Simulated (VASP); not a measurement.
The system is Ti3InC.

```
CELL_PARAMETERS angstrom
4.23556 0.00000 0.00000
0.00000 4.23556 0.00000
0.00000 0.00000 4.23556
ATOMIC_POSITIONS crystal
Ti 0.50000 0.50000 0.00000
Ti 0.50000 0.00000 0.50000
Ti 0.00000 0.50000 0.50000
In 0.00000 0.00000 0.00000
C 0.50000 0.50000 0.50000
```

The cell comes from a database or a generator and needn't be the stable form of this composition.

Base run:

```yaml
Program: VASP 6.6.1
Functional: PBE
Potentials_or_basis: VASP PAW PBE potentials, release 64 (Ti_sv, In_d, C)
Cutoff: 520 eV
k_mesh: 6 × 6 × 6
Occupations: fermi-dirac, width 0.3 eV
Spin: no spin polarisation
```

Its results: band gap on the k mesh none (metal or under the smearing width); pressure 2.9 GPa.

**Question.** The run is repeated on the same cell with these changes: occupations from fermi-dirac, width 0.3 eV to fermi-dirac, width 0.2 eV; further incar settings from ALGO = Normal; EDIFF = 1e-07; NBANDS = 34 to ALGO = Normal; EDIFF = 1e-06; NBANDS = 34. What comes out?

**Answer.** Band gap on the k mesh none (metal or under the smearing width); pressure 1.9 GPa.

Of two timed runs behind this (PBE single point; inputs of 5 atoms), the shorter took 37 s of wall time and the longer 46 s, on one MPI rank of Intel Xeon Platinum 8488C (Sapphire Rapids). Launch command: `mpirun -np 1 vasp_std > vasp.out`. The hosts were shared with other jobs.
